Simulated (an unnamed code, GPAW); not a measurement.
# ZnS with GLLB-SC from a Python script

These are simulated results from GPAW 26.7.0, not measurements. The cell began as a measured structure and was relaxed with r2SCAN in plane waves (unnamed code). All runs are without spin polarisation.

Space group F-43m (No. 216), cubic; conventional cell a = 5.388 Å, 19.55 Å³ an atom. Zn has 4 S at 2.33 Å; S has 4 Zn at 2.33 Å.

GLLB-SC is a model potential. Its fundamental gap is the Kohn-Sham gap plus a derivative discontinuity, which the script evaluates at the band edges among the listed k points. Its total energy isn't variational and serves nothing here.

The script, run.py:

```python
import json
from ase import Atoms
from gpaw import GPAW, PW, FermiDirac

atoms = Atoms(['Zn', 'S'],
              cell=[[0.0, 2.69409556, 2.69409556], [2.69409556, 0.0, 2.69409556], [2.69409556, 2.69409556, 0.0]],
              scaled_positions=[[0.25, 0.25, 0.25], [0.0, 0.0, 0.0]],
              pbc=True)
calc = GPAW(mode=PW(400), xc='GLLBSC', kpts={'size': (6, 6, 6), 'gamma': True},
            occupations=FermiDirac(0.02), maxiter=100, legacy_gpaw=True, txt='gpaw.txt')
atoms.calc = calc
res = {'energy': atoms.get_potential_energy(force_consistent=True)}
res['electrons'] = calc.get_number_of_electrons()
res['k'] = calc.get_ibz_k_points().tolist()
res['levels'] = [calc.get_eigenvalues(kpt=i).tolist() for i in range(len(res['k']))]
points = [[0.0, 0.0, 0.0], [-0.5, -0.5, 0.0], [-0.375, -0.375, 0.25], [-0.375, 0.0, 0.375], [0.0, 0.0, 0.5], [-0.5, -0.25, 0.25]]
bands = calc.fixed_density(kpts=points, symmetry='off', nbands=round(res['electrons']) // 2 + 6, convergence={'bands': -2}, txt='bands.txt')
res['points'] = [bands.get_eigenvalues(kpt=i).tolist() for i in range(len(points))]
homo, lumo = bands.get_homo_lumo()
potential = calc.hamiltonian.xc.response.calculate_discontinuity_potential(homo, lumo)
res['discontinuity'] = bands.hamiltonian.xc.response.calculate_discontinuity(potential)
json.dump(res, open('results.json', 'w'))
print('free energy (eV):', round(res['energy'], 5))
```

Command: `python run.py`.

The log gpaw.txt, trimmed of paths, versions and times, then the last line on the terminal. An iter line gives the energy in eV and the logarithms of the changes of orbitals (plane waves alone) and density (c: converged):

```
___ ___ ___ _ _ _
 |   |   |_  | | | |

 | | | | | . | | | |

 |__ |  _|___|_____|  26.7.0
 |___|_|

Input parameters:
  kpts: {gamma: True,
         size: (6, 6, 6)}
  maxiter: 100
  mode: {ecut: 400.0,
         name: pw}
  occupations: {fixmagmom: False,
                name: fermi-dirac,
                width: 0.02}
  xc: GLLBSC

System changes: positions, numbers, cell, pbc, initial_charges, initial_magmoms

Initialize ...

species:
  Zn:
    name:    Zinc
    Z:       30.0
    valence: 12
    core:    18
    charge:  0.0  # [|e|]
    compensation charges:
      type: gauss
      rc: 0.37  # [Å]
      lmax: 2
    cutoffs:
      filter: 2.14  # [Å]
      core: 2.23  # [Å]
    projectors
    | kind |    occ | energy [eV] | rcut [Å] |

    |------|--------|-------------|----------|

    |   4s |  2.000 |      -8.797 |    1.286 |

    |   4p |  0.000 |      -3.452 |    1.270 |

    |   3d | 10.000 |     -13.837 |    1.180 |

    |    s |        |      18.415 |    1.286 |

    |    p |        |      23.759 |    1.270 |

    |    d |        |      13.374 |    1.180 |

    Using partial waves for Zn as LCAO basis

  S:
    name:    Sulfur
    Z:       16.0
    valence: 6
    core:    10
    charge:  0.0  # [|e|]
    compensation charges:
      type: gauss
      rc: 0.24  # [Å]
      lmax: 2
    cutoffs:
      filter: 1.77  # [Å]
      core: 1.66  # [Å]
    projectors
    | kind |    occ | energy [eV] | rcut [Å] |

    |------|--------|-------------|----------|

    |   3s |  2.000 |     -20.260 |    0.974 |

    |   3p |  4.000 |     -10.120 |    0.979 |

    |    s |        |       6.952 |    0.974 |

    |    p |        |      17.091 |    0.979 |

    |    d |        |       0.000 |    0.900 |

    Using partial waves for S as LCAO basis

Reference energy: -59661.916395  # eV

Spin-paired calculation

Convergence criteria:
 Maximum [total energy] change in last 3 cyles: 0.0005 eV / valence electron
 Maximum integral of absolute [dens]ity change: 0.0001 electrons / valence electron
 Maximum integral of absolute [eigenst]ate change: 4e-08 eV^2 / valence electron
 Maximum number of scf [iter]ations: 100
 (Square brackets indicate name in SCF output, whereas a 'c' in
 the SCF output indicates the quantity has converged.)

Symmetries present (total): 24

  ( 1  0  0)  ( 1  0  0)  ( 1  0 -1)  ( 1  0 -1)  ( 1 -1  0)  ( 1 -1  0)
  ( 0  1  0)  ( 0  0  1)  ( 0  1 -1)  ( 0  0 -1)  ( 0 -1  1)  ( 0 -1  0)
  ( 0  0  1)  ( 0  1  0)  ( 0  0 -1)  ( 0  1 -1)  ( 0 -1  0)  ( 0 -1  1)

  ( 0  1  0)  ( 0  1  0)  ( 0  1 -1)  ( 0  1 -1)  ( 0  0  1)  ( 0  0  1)
  ( 1  0  0)  ( 0  0  1)  ( 1  0 -1)  ( 0  0 -1)  ( 1  0  0)  ( 0  1  0)
  ( 0  0  1)  ( 1  0  0)  ( 0  0 -1)  ( 1  0 -1)  ( 0  1  0)  ( 1  0  0)

  ( 0  0 -1)  ( 0  0 -1)  ( 0 -1  1)  ( 0 -1  1)  ( 0 -1  0)  ( 0 -1  0)
  ( 1  0 -1)  ( 0  1 -1)  ( 1 -1  0)  ( 0 -1  0)  ( 1 -1  0)  ( 0 -1  1)
  ( 0  1 -1)  ( 1  0 -1)  ( 0 -1  0)  ( 1 -1  0)  ( 0 -1  1)  ( 1 -1  0)

  (-1  1  0)  (-1  1  0)  (-1  0  1)  (-1  0  1)  (-1  0  0)  (-1  0  0)
  (-1  0  1)  (-1  0  0)  (-1  1  0)  (-1  0  0)  (-1  1  0)  (-1  0  1)
  (-1  0  0)  (-1  0  1)  (-1  0  0)  (-1  1  0)  (-1  0  1)  (-1  1  0)

216 k-points: 6 x 6 x 6 Monkhorst-Pack grid + [1/12,1/12,1/12]
16 k-points in the irreducible part of the Brillouin zone
       k-points in crystal coordinates                weights
   0:     0.00000000    0.00000000    0.00000000          1/216
   1:     0.16666667    0.16666667    0.00000000          6/216
   2:     0.16666667    0.16666667    0.16666667          8/216
   3:     0.33333333    0.16666667    0.16666667         12/216
   4:     0.33333333    0.33333333   -0.33333333         12/216
   5:     0.33333333    0.33333333    0.00000000          6/216
   6:     0.33333333    0.33333333    0.16666667         24/216
   7:     0.33333333    0.33333333    0.33333333          8/216
   8:     0.50000000    0.33333333   -0.33333333         24/216
   9:     0.50000000    0.33333333   -0.16666667         12/216
          ...
  15:     0.50000000    0.50000000    0.50000000          4/216

Wave functions: Plane wave expansion
  Cutoff energy: 400.000 eV
  Number of coefficients (min, max): 697, 725
  Pulay-stress correction: 0.000000 eV/Ang^3 (de/decut=0.000000)
  Using FFTW library
  ScaLapack parameters: grid=1x1, blocksize=None
  Wavefunction extrapolation:
    Improved wavefunction reuse through dual PAW basis

Occupation numbers: Fermi-Dirac:
  width: 0.0200  # eV

Eigensolver
   Davidson(niter=2)

Densities:
  Coarse grid: 18*18*18 grid
  Fine grid: 36*36*36 grid
  Total Charge: 0.000000

Density mixing:
  Method: separate
  Backend: msr1
  Linear mixing parameter: 0.05
  old densities: 10
  Width of damping distribution: 1.1
  Damping of long wavelength oscillations: 20

Hamiltonian:
  XC and Coulomb potentials evaluated on a 36*36*36 grid
  Using the GLLBSC Exchange-Correlation functional
  External potential:
    NoExternalPotential

XC parameters: GLLBSC functional being used consists of
  -----------------------------------------------------------------------
  | Weight | Module     | Description                                   |

  -----------------------------------------------------------------------
  |  1.000 | SCREENING  | GGA_X_PBE_SOL with 2 nearest neighbor stencil |

  |  1.000 | RESPONSE   | eps=0.0500 eV                                 |

  |  1.000 | XC         | GGA_C_PBE_SOL with 2 nearest neighbor stencil |

  -----------------------------------------------------------------------

Total number of cores used: 1

Number of atoms: 2
Number of atomic orbitals: 13
Number of bands in calculation: 13
Number of valence electrons: 18
Bands to converge: occupied

... initialized

Initializing position-dependent things.

Density initialized from atomic densities
Creating initial wave functions:
  13 bands from LCAO basis set
Positions:
   0 Zn     1.347048    1.347048    1.347048    ( 0.0000,  0.0000,  0.0000)
   1 S      0.000000    0.000000    0.000000    ( 0.0000,  0.0000,  0.0000)

Unit cell:
           periodic     x           y           z      points  spacing
  1. axis:    yes    0.000000    2.694096    2.694096    18     0.1728
  2. axis:    yes    2.694096    0.000000    2.694096    18     0.1728
  3. axis:    yes    2.694096    2.694096    0.000000    18     0.1728

  Lengths:   3.810026   3.810026   3.810026
  Angles:   60.000000  60.000000  60.000000

Effective grid spacing dv^(1/3) = 0.1886

iter:   1    -7.972157
iter:   2    -8.164625   -1.03  -1.22
iter:   3    -7.545008   -2.04  -1.14
iter:   4    -7.137162   -1.74  -1.51
iter:   5    -7.110367   -2.76  -1.41
iter:   6    -7.070883   -3.15  -1.65
iter:   7    -7.087191   -3.92  -1.58
iter:   8    -7.076135   -4.02  -1.66
iter:   9    -7.208846   -2.52  -1.72
iter:  10    -7.251937   -3.40  -2.18
iter:  11    -7.241475   -4.44  -2.81
iter:  12    -7.273142   -4.09  -2.73
iter:  13    -7.275067   -4.94  -3.16
iter:  14    -7.274851c  -6.04  -3.70
iter:  15    -7.274939c  -6.94  -4.30c
iter:  16    -7.274736c  -7.02  -4.22c
iter:  17    -7.274712c  -8.18c -4.60c

Converged after 17 iterations.

Energy contributions relative to reference atoms: (reference = -59661.916395)

Kinetic:        +42.342977
Potential:      -38.054620
External:        +0.000000
XC:             -11.820148
Entropy (-ST):   -0.000000
Local:           +0.257080
SIC:             +0.000000
--------------------------
Free energy:     -7.274712
Extrapolated:    -7.274712

GLLBSC response reference energy: 2.30214 eV (from HOMO)

Showing only first 2 kpts
 Kpt  Band  Eigenvalues  Occupancy
  0     7      2.30217    2.00000
  0     8      2.30217    2.00000
  0     9      4.90091    0.00000
  0    10      8.94732    0.00000

  1     7      1.64990    2.00000
  1     8      1.64990    2.00000
  1     9      6.52386    0.00000
  1    10      7.88991    0.00000

Fermi level: 3.48326

Gap: 2.599 eV
Transition (v -> c):
  (s=0, k=0, n=8, [0.00, 0.00, 0.00]) -> (s=0, k=0, n=9, [0.00, 0.00, 0.00])
No difference between direct/indirect transitions

free energy (eV): -7.27471
```

The gap in the log is over the mesh alone; results.json adds the listed points. GLLB-SC gives a gap of 3.65 eV (2.599 eV Kohn-Sham over the listed points plus 1.051 eV discontinuity). On the same cell, plane-wave PBE (unnamed code, 8×8×8 k points and the special points) gives a gap of 2.15 eV and r2SCAN a gap of 2.71 eV; on shared hosts these took about 2.1 and 5 core-seconds on the 2-atom cell. Semilocal gaps usually lie below measured ones.
